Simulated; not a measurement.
**ZrGeS under pressure: fit and missing row**

ZrGeS, P4/nmm, a = 3.600 Å, c = 7.996 Å. The structure is a COD entry; whether it is the stable form wasn't checked. The program: PBEsol, PAW, 420 eV, Γ-centred 10×10×6 mesh on 6 atoms, Gaussian smearing 0.10 eV; no spin polarisation. Cell and atoms are relaxed at each pressure, and no other structure is tried, so the rows at high pressure may lie past a change of phase.

```tsv
V (Å³/atom)	P (GPa)
13.331	59.99
?	30.00
15.742	15.00
16.367	7.99
16.902	3.00
17.272	0.01
17.694	-3.00
```

Take V0 = 17.272 Å³/atom, count pressures from its P0 = 0.01 GPa, fit the third-order Birch–Murnaghan form to the other rows, and predict the missing volume.

With the Eulerian strain f = ½[(V0/V)^(2/3) − 1] and y = (P − P0)/[3f(1 + 2f)^(5/2)], the form is the line y = B0 + 1.5 B0 (B0′ − 4) f. Rows (f, y): 0.09423, 137.8; 0.03189, 134.2; 0.01827, 133.1; 0.00727, 132.2; -0.00798, 130.9. Means f = 0.02874, y = 133.64; Σ(Δf)² = 0.006218, ΣΔfΔy = 0.4114; the slope is their ratio. y = 131.7 + 66.16 f GPa, so B0 = 131.7 GPa and B0′ = 4 + 2 × (66.16)/(3 × 131.7) = 4.33. P = 30.00 GPa is met at f = 0.05648 (y = 135.44), so V = V0 (1 + 2f)^(−3/2) = 14.710 Å³/atom. The run gave 14.716 Å³/atom, so the fit is 0.006 Å³/atom too low, a small miss on the scale of the series.

Cost: 7 of the runs behind this (inputs of 6 atoms) took 74 s to 2.4 min of wall time each (median 2 min), on 1 to 2 threads of Arm Neoverse V2 or Intel Xeon Platinum 8259CL (Skylake/Cascade Lake). Among them: PBEsol cell relaxation, 74 s on 2 threads. The hosts were shared with other jobs. The program was a development build.
